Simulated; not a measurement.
# NaBi (P4/mmm): equation of state with a fit, by script

Aim: an equation of state with a fit, for NaBi (P4/mmm), run from a script.

All numbers are computed with an electronic-structure code, driven from Python. Level of theory: DFT PBEsol, plane waves, PAW.

### Step 1. The structure

The structure is tetragonal, space group P4/mmm (No. 123). The conventional cell has a = 3.405 Å, b = 3.405 Å, c = 4.867 Å, α = 90.00°, β = 90.00°, γ = 90.00°. Na (site symmetry 4/mmm) has 4 Na at 3.41 Å and 8 Bi at 3.42 Å as nearest neighbours. Bi (site symmetry 4/mmm) is surrounded by 4 Bi at 3.41 Å and 8 Na at 3.42 Å.

No structure file is read: the coordinates are typed or built in the script.

### Step 2. The code

Contents of run_eos.py:

```python
"""Energy against volume for NaBi, with a fit."""

import dft as az
import numpy as np
from pymatgen.analysis.eos import EOS

params = {
    "functional": "pbesol",
    "ecut": 320,
    "width_ev": 0.15,
    "kgrid": (7, 7, 5),
}

vectors0 = np.array([
    [3.405204, 0.0, 0.0],
    [0.0, 3.405204, 0.0],
    [0.0, 0.0, 4.867139],
])
sites = [
    ("Na", [0.5, 0.5, 0.5]),
    ("Bi", [0.0, 0.0, 0.0]),
]


def on_lattice(cell):
    crystal = az.Crystal(lattice=az.Lattice.of(cell))
    for symbol, position in sites:
        crystal = crystal.atom(symbol, position)
    return crystal

# scale the volume, keep shape and fractions
volumes, energies, pressures = [], [], []
for scale in np.linspace(0.88, 1.12, 7):
    cell = vectors0 * scale ** (1 / 3)
    calc = (
        on_lattice(cell).calculation()
        .functional(params["functional"])
        .basis(params["ecut"])
        .accuracy("low")  # preset for grids and thresholds
        .occupations(az.OccupationsMethod.GAUSSIAN, width=params["width_ev"])  # smearing steadies the SCF of a metal
        .scf(lower_state_search="light")
        .kpoints(*params["kgrid"])  # sampling of the Brillouin zone
        .stress()  # GPa
    )
    rep = calc.run().report
    volumes.append(abs(np.linalg.det(cell)) / len(sites))
    energies.append(rep["free_energy_ev"] / len(sites))
    pressures.append(np.trace(rep["stress_gpa"]) / 3)
    print(f"V = {volumes[-1]:8.4f} A^3/atom  F = {energies[-1]:.5f} eV/atom  P = {pressures[-1]:8.3f} GPa")

for form in ["birch_murnaghan", "vinet"]:
    fit = EOS(eos_name=form).fit(volumes, energies)
    print(f"{form:18s} V0 {fit.v0:8.4f} A^3/atom  B0 {fit.b0_GPa:7.1f} GPa  B1 {fit.b1:5.2f}")
```

### Step 3. The input behind the calls

The engine receives this input (first run):

```yaml
crystal:
  lattice:
    - [3.2631524125899243, 0.0, 0.0]
    - [0.0, 3.2631524125899243, 0.0]
    - [0.0, 0.0, 4.664101290336941]
  atoms:
    - { symbol: Na, position: [0.5, 0.5, 0.5] }
    - { symbol: Bi, position: [0.0, 0.0, 0.0] }
accuracy: low
basis:
  ecutwfc: 320.0
kpoints:
  mp_grid:
    grid: [7, 7, 5]
hamiltonian:
  xc: pbesol
scf:
  lower_state_search: light
  occupations:
    method: gaussian
    width: 0.15
output:
  stress: true
```

### Step 4. The run

Started as:

```bash
$ python run_eos.py
```

The log of the run:

```text
DeckWarning: basis.ecutwfc = 320 eV is below the records' recommended 420 eV, and the density's cutoff is lower with it unless basis.ecutrho_ratio is high enough to keep the records' density cutoff: compare with a run at a higher cutoff
V =  24.8321 A^3/atom  F = -6859.21557 eV/atom  P =    4.794 GPa
V =  25.9608 A^3/atom  F = -6859.24139 eV/atom  P =    2.620 GPa
V =  27.0895 A^3/atom  F = -6859.25320 eV/atom  P =    0.860 GPa
V =  28.2182 A^3/atom  F = -6859.25451 eV/atom  P =   -0.548 GPa
V =  29.3470 A^3/atom  F = -6859.24649 eV/atom  P =   -1.686 GPa
V =  30.4757 A^3/atom  F = -6859.23127 eV/atom  P =   -2.588 GPa
V =  31.6044 A^3/atom  F = -6859.21026 eV/atom  P =   -3.322 GPa
birch_murnaghan    V0  27.7628 A^3/atom  B0    33.8 GPa  B1  4.16
vinet              V0  27.7633 A^3/atom  B0    33.9 GPa  B1  4.14
```

(Warnings from the package without file and line.)

It took 8.3 s on 1 thread of Intel Xeon 6975P-C (Granite Rapids), shared host; peak memory 0.47 GiB.

### Step 5. What changed from run to run

The engine's inputs for some of the other runs:

Run 3, against run 1:

```diff
@@ -3,3 +3,3 @@
-    - [3.2631524125899243, 0.0, 0.0]
-    - [0.0, 3.2631524125899243, 0.0]
-    - [0.0, 0.0, 4.664101290336941]
+    - [3.3591820881433656, 0.0, 0.0]
+    - [0.0, 3.3591820881433656, 0.0]
+    - [0.0, 0.0, 4.801358787697892]
```

Run 5, against run 1:

```diff
@@ -3,3 +3,3 @@
-    - [3.2631524125899243, 0.0, 0.0]
-    - [0.0, 3.2631524125899243, 0.0]
-    - [0.0, 0.0, 4.664101290336941]
+    - [3.4500144545260825, 0.0, 0.0]
+    - [0.0, 3.4500144545260825, 0.0]
+    - [0.0, 0.0, 4.931187647549933]
```

Run 6, against run 1:

```diff
@@ -3,3 +3,3 @@
-    - [3.2631524125899243, 0.0, 0.0]
-    - [0.0, 3.2631524125899243, 0.0]
-    - [0.0, 0.0, 4.664101290336941]
+    - [3.493690160116365, 0.0, 0.0]
+    - [0.0, 3.493690160116365, 0.0]
+    - [0.0, 0.0, 4.993614371479243]
```

Lines on the test bed's own set-up are left out of the output.

### Step 6. What each run gave

From the records of these 7 runs:

| run | volume (Å³/atom) | energy from run 4 (meV/atom) | pressure (GPa) | SCF cycles | CPU time (s) |
| --- | --- | --- | --- | --- | --- |
| 1 | 24.832 | 38.94 | 4.79 | 8 | 0.86 |
| 2 | 25.961 | 13.12 | 2.62 | 7 | 0.76 |
| 3 | 27.090 | 1.31 | 0.86 | 7 | 0.76 |
| 4 | 28.218 | 0.00 | -0.55 | 7 | 0.78 |
| 5 | 29.347 | 8.02 | -1.69 | 7 | 0.86 |
| 6 | 30.476 | 23.24 | -2.59 | 7 | 0.85 |
| 7 | 31.604 | 44.25 | -3.32 | 7 | 0.78 |

Energies are free energies F = E - TS of the smeared occupations. 

### Step 7. Outcome

| quantity | value |
| --- | --- |
| runs compared | 7 |
| range of energy | 44.25 meV/atom |
| lowest point, volume (Å³/atom) | 28.218 |

Runs 1, 2, 3, 4, 5, 6, 7: each has a cutoff under the recommended one, so what rests on them isn't a property of the system. A third-order Birch-Murnaghan fit through the 7 points has its minimum at 27.76 Å³ an atom, 1.6 % below the typed cell, with a bulk modulus of 34 GPa. From that minimum the energy rises by 39.6 meV an atom on the compressed side and 44.9 meV on the expanded side. Caveats:
- The cutoff lies under the one recommended for these potentials.
- Shape and fractional positions are held along the curve, so the bulk modulus is an upper value where they are free to relax, by a factor of two or more in layered or hydrogen-bonded cells.
- Under the recommended cutoff a pressure can be off by several GPa, even in sign.
- For a metal this k-point mesh is coarse: on a finer one energies can move by several to tens of meV an atom and pressures by half a GPa or more, differences at one mesh by less.
- Pressure is positive in compression.
- Spin-orbit coupling, which matters for elements this heavy, is left out.
- This cell is a computed structure, which may not be the phase found in nature.
